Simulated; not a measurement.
Crystal: MnGe.

```
CELL_PARAMETERS angstrom
4.72500 0.00000 0.00000
0.00000 4.72500 0.00000
0.00000 0.00000 4.72500
ATOMIC_POSITIONS crystal
Ge 0.15764 0.15764 0.15764
Ge 0.65764 0.34236 0.84236
Ge 0.84236 0.65764 0.34236
Ge 0.34236 0.84236 0.65764
Mn 0.86289 0.86289 0.86289
Mn 0.36289 0.63711 0.13711
Mn 0.13711 0.36289 0.63711
Mn 0.63711 0.13711 0.36289
```

The cell is a database's computed one.

Base run:

- Program: an electronic-structure code
- Functional: PBEsol
- Potentials or basis: built-in PAW
- Cutoff: 420 eV (not typed: the program's choice for these potentials)
- k mesh: 5 × 5 × 5
- Occupations: fermi-dirac, width 0.05 eV
- Spin: collinear spin, ferromagnetic start
- Starting moments: [0.0, 0.0, 0.0, 0.0, 1.0, 1.0, 1.0, 1.0] μB
- Fixed moment: 4 μB

Its results: pressure -10.5 GPa; site moments Ge -0.05; Mn +1.06 μB; largest force 0.361 eV/Å.

**Question.** The run is repeated on the same cell with these changes: fixed moment from 4 μB to 20 μB; moments at the start from [0.0, 0.0, 0.0, 0.0, 1.0, 1.0, 1.0, 1.0] to [0.0, 0.0, 0.0, 0.0, 5.0, 5.0, 5.0, 5.0]. What comes out?

**Answer.** Pressure 52.0 GPa; site moments Ge +0.30; Mn +3.90 μB; largest force 1.626 eV/Å.

Caveats: the total moment is fixed, so each spin has its own Fermi level; the PAW data sets come from PBE, with cores solved anew for the run's functional, which leaves a small shift of forces and pressure; the thresholds are loose for stress; the pressure on the cell as given is tens of GPa (some runs); forces of over 1 eV/Å show positions far from the minimum, so gaps and moduli don't describe the material at rest (some runs).

Time and hardware: of two timed runs behind this (PBEsol single point; inputs of 8 atoms), the shorter took 3 s of wall time and the longer 3.3 s, on 4 threads of Intel Xeon 6975P-C (Granite Rapids). Launch command: `dft run input.yaml --threads 4 --pin off --max-ram 11264MiB --backend cpu --events-out ev --progress --plain --runs-dir out`. The hosts were shared with other jobs. The program was a development build.
